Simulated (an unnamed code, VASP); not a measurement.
## One calculation of AlAu, two programs

```xyz
2
Lattice="3.2239 0.0000 0.0000 0.0000 3.2239 0.0000 0.0000 0.0000 3.2239" Properties=species:S:1:pos:R:3 pbc="T T T"
Al    0.0000    0.0000    0.0000
Au    1.6120    1.4620    1.4620
```

Alike in both runs: task single point; functional LDA; k mesh 14 × 14 × 14; occupations gaussian, width 0.15 eV; no spin polarisation.

|  | VASP | unnamed code |
| --- | --- | --- |
| version | VASP 6.6.1 | unnamed code |
| potentials or method | VASP PAW LDA potentials, release 64 (Al, Au) | scalar-relativistic, plane waves, PAW |
| plane-wave cutoff (eV) | 520 | 420 |
| valence electrons in the cell | 14 | 22 |

The unnamed code gave:

- gap on the k mesh at the Fermi level (eV): none
- pressure (GPa): -6.2
- largest component of the traceless stress (GPa): 1.72
- rms of the force components (eV/Å): 0.182

Task: Which values does VASP return?

Result: gap on the k mesh at the Fermi level (eV): none; pressure (GPa): -6.0; largest component of the traceless stress (GPa): 1.74; rms of the force components (eV/Å): 0.190.

Atom by atom the forces differ by 0.008 eV/Å (rms over components). A gap of «none» marks a metal or a gap that the smearing closes. The two sets of potentials don't hold the same shells in valence.

The runs have no spin-orbit coupling, so splittings on Au are missing.

How long it took:

- unnamed code: 19 s of wall time on 1 thread (processor not recorded), started by `dft run input.yaml --threads 1 --pin off --max-ram 1228MiB --backend cpu --events-out ev --progress --plain --runs-dir out`.

Each run was timed once on a host shared with other jobs, which can slow it. A run may also have computed things that aren't shown. The unnamed code was a development build. These times show the scale of the cost.
